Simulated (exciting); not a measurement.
# NbC (Niobocarbide) (Fm-3m) in exciting: settings compared, part 2 of 2

exciting sodium.

### Step 3. Real-space fields, RGE2, spin-orbit coupling, no magnetisation

File input.xml:

```xml
<input>
  <title>NbC</title>
  <structure speciespath="./" tshift="false">
    <crystal scale="5.9717819488">
      <basevect>0.000000000000 0.707106781190 0.707106781190</basevect>
      <basevect>0.707106781190 0.000000000000 0.707106781190</basevect>
      <basevect>0.707106781190 0.707106781190 0.000000000000</basevect>
    </crystal>
    <species speciesfile="Nb.xml" rmt="2.3">
      <atom coord="0.000000000000 0.000000000000 0.000000000000"/>
    </species>
    <species speciesfile="C.xml" rmt="1.45">
      <atom coord="0.500000000000 0.500000000000 0.500000000000"/>
    </species>
  </structure>
  <groundstate do="fromscratch" ngridk="7 7 7" rgkmax="6.5" gmaxvr="14" lmaxapw="10" lmaxmat="10" lmaxvr="8" stype="Methfessel-Paxton 1" swidth="0.00099958" nempty="24" ValenceRelativity="iora*" epsengy="1e-05" epspot="1e-05" maxscl="60" outputlevel="normal">
    <libxc exchange="XC_GGA_X_RGE2" correlation="XC_GGA_C_RGE2"/>
    <spin spinorb="true"/>
  </groundstate>
  <properties>
    <chargedensityplot>
      <plot3d>
        <box grid="16 16 16">
          <origin coord="0 0 0"/>
          <point coord="1 0 0"/>
          <point coord="0 1 0"/>
          <point coord="0 0 1"/>
        </box>
      </plot3d>
    </chargedensityplot>
    <elfplot>
      <plot3d>
        <box grid="16 16 16">
          <origin coord="0 0 0"/>
          <point coord="1 0 0"/>
          <point coord="0 1 0"/>
          <point coord="0 0 1"/>
        </box>
      </plot3d>
    </elfplot>
    <exccplot>
      <plot3d>
        <box grid="16 16 16">
          <origin coord="0 0 0"/>
          <point coord="1 0 0"/>
          <point coord="0 1 0"/>
          <point coord="0 0 1"/>
        </box>
      </plot3d>
    </exccplot>
  </properties>
</input>
```

Potentials or basis: all-electron LAPW+lo, shipped species files, valence relativity iora*.

Launch:

```bash
OMP_NUM_THREADS=1 exciting_smp
```

INFO.OUT:

```text
================================================================================
EXCITING SODIUM started
[... 10 lines left out ...]

 Lattice vectors (cartesian) :
      0.0000000000      4.2226875118      4.2226875118
      4.2226875118      0.0000000000      4.2226875118
      4.2226875118      4.2226875118      0.0000000000

 Reciprocal lattice vectors (cartesian) :
     -0.7439794313      0.7439794313      0.7439794313
      0.7439794313     -0.7439794313      0.7439794313
      0.7439794313      0.7439794313     -0.7439794313

 Unit cell volume                           :     150.5902406273
 Brillouin zone volume                      :       1.6471865136

 Species :    1 (Nb)
     parameters loaded from                 :    Nb.xml
     name                                   :    niobium
     nuclear charge                         :     -41.00000000
     electronic charge                      :      41.00000000
     atomic mass                            :  169357.97030000
     muffin-tin radius                      :       2.30000000
     # of radial points in muffin-tin       :     400

     atomic positions (lattice) :
       1 :   0.00000000  0.00000000  0.00000000

 Species :    2 (C)
     parameters loaded from                 :    C.xml
     name                                   :    carbon
     nuclear charge                         :      -6.00000000
     electronic charge                      :       6.00000000
     atomic mass                            :   21894.16673000
     muffin-tin radius                      :       1.45000000
     # of radial points in muffin-tin       :     250

     atomic positions (lattice) :
       1 :   0.50000000  0.50000000  0.50000000

 Total number of atoms per unit cell        :       2

 Spin treatment                             :    spin-polarised
 Spin-orbit coupling is included
 Global magnetic field (cartesian) :        0.00000000   0.00000000   0.00000000
 non-collinear magnetisation

 Number of Bravais lattice symmetries       :      48
 Number of crystal symmetries               :      48

 k-point grid                               :       7    7    7
 Total number of k-points                   :      20
 k-point set is reduced with crystal symmetries

 R^MT_min * |G+k|_max (rgkmax)              :       6.50000000
 Species with R^MT_min                      :       2 (C)
 Maximum |G+k| for APW functions            :       4.48275862
 Maximum |G| for potential and density      :      14.00000000

 G-vector grid sizes                        :      27    27    27
 Total number of G-vectors                  :    6879

 Maximum angular momentum used for
     APW functions                          :      10
     computing H and O matrix elements      :      10
     potential and density                  :       8
     inner part of muffin-tin               :       2

 Total nuclear charge                       :     -47.00000000
 Total electronic charge                    :      47.00000000
 Total core charge                          :      30.00000000
 Total valence charge                       :      17.00000000

 Number of empty states                     :      24
 Total number of valence states             :      66

 Maximum Hamiltonian size                   :     276
 Maximum number of plane-waves              :     259
 Total number of local-orbitals             :      17

 Exchange-correlation type                  :     100
     libxc; exchange: Regularized PBE; correlation: Regularized PBE (see libxc for references)

 Smearing scheme                            :    Methfessel-Paxton order 1, Phys. Rev. B 40, 3616 (1989)
 Smearing width                             :       0.00099958

 Using multisecant Broyden potential mixing
[... 16 lines left out ...]
+ SCF iteration number :    1                                                  +
++++++++++++++++++++++++++++++++++++++++++++++++++++++++++++++++++++++++++++++++
 Total energy                               :     -3842.82615745
 _______________________________________________________________
 Fermi energy                               :         0.52214361
 Kinetic energy                             :      3999.05050056
 Coulomb energy                             :     -7719.71044408
 Exchange energy                            :      -119.63312988
 Correlation energy                         :        -2.53308406
 No external B-field energy in total energy

 DOS at Fermi energy (states/Ha/cell)       :        36.08472424

 Electron charges :
     core                                   :        30.00000000
     core leakage                           :         0.00008656
     valence                                :        17.00000000
     interstitial                           :         4.38519033
     charge in muffin-tin spheres :
                  atom     1    Nb          :        37.63238142
                  atom     2     C          :         4.98242825
     total charge in muffin-tins            :        42.61480967
     total charge                           :        47.00000000

 Moments :
     interstitial                 :    -0.00000000    -0.00000000     0.00000000
     moment in muffin-tin spheres :
         atom     1    Nb         :    -0.00000000    -0.00000000    -0.00000000
         atom     2     C         :    -0.00000000     0.00000000     0.00000000
     total moment in muffin-tins  :    -0.00000000     0.00000000    -0.00000000
     total moment                 :    -0.00000000    -0.00000000    -0.00000000
[... 607 lines left out ...]
 Electron charges :
     core                                   :        30.00000000
     core leakage                           :         0.00008763
     valence                                :        17.00000000
     interstitial                           :         4.32680014
     charge in muffin-tin spheres :
                  atom     1    Nb          :        38.42550537
                  atom     2     C          :         4.24769448
     total charge in muffin-tins            :        42.67319986
     total charge                           :        47.00000000

 Moments :
     interstitial                 :    -0.00000000    -0.00000000    -0.00000000
     moment in muffin-tin spheres :
         atom     1    Nb         :     0.00000000     0.00000000    -0.00000000
         atom     2     C         :    -0.00000000    -0.00000000    -0.00000000
     total moment in muffin-tins  :    -0.00000000    -0.00000000    -0.00000000
     total moment                 :    -0.00000000    -0.00000000    -0.00000000

 RMS change in effective potential (target) :  0.413339E-06  ( 0.100000E-04)
 Absolute change in total energy   (target) :  0.817617E-06  ( 0.100000E-04)
 Charge distance                   (target) :  0.505756E-08  ( 0.100000E-04)

++++++++++++++++++++++++++++++++++++++++++++++++++++++++++++++++++++++++++++++++
| Convergency criteria checked for the last 2 iterations                       +
| Convergence targets achieved. Performing final SCF iteration                 +
++++++++++++++++++++++++++++++++++++++++++++++++++++++++++++++++++++++++++++++++
 Total energy                               :     -3856.46701637
 _______________________________________________________________
 Fermi energy                               :         0.52291814
 Kinetic energy                             :      3989.58635677
 Coulomb energy                             :     -7723.74066314
 Exchange energy                            :      -119.76207916
 Correlation energy                         :        -2.55063083
 No external B-field energy in total energy

 DOS at Fermi energy (states/Ha/cell)       :       115.42686851

 Electron charges :
     core                                   :        30.00000000
     core leakage                           :         0.00008763
     valence                                :        17.00000000
     interstitial                           :         4.32680014
     charge in muffin-tin spheres :
                  atom     1    Nb          :        38.42550538
                  atom     2     C          :         4.24769448
     total charge in muffin-tins            :        42.67319986
     total charge                           :        47.00000000

 Moments :
     interstitial                 :    -0.00000000    -0.00000000     0.00000000
     moment in muffin-tin spheres :
         atom     1    Nb         :    -0.00000000     0.00000000     0.00000000
         atom     2     C         :     0.00000000     0.00000000     0.00000000
     total moment in muffin-tins  :    -0.00000000     0.00000000     0.00000000
     total moment                 :    -0.00000000     0.00000000     0.00000000

++++++++++++++++++++++++++++++++++++++++++++++++++++++++++++++++++++++++++++++++
[... 12 lines left out ...]
| EXCITING SODIUM stopped                                                      =
================================================================================
```

Results:

* Band gap on the k mesh: none (metal or under the smearing width)
* All electrons inside the program's atomic spheres: Nb 38.43; C 4.25 (radii Nb 2.3, C 1.45 bohr)
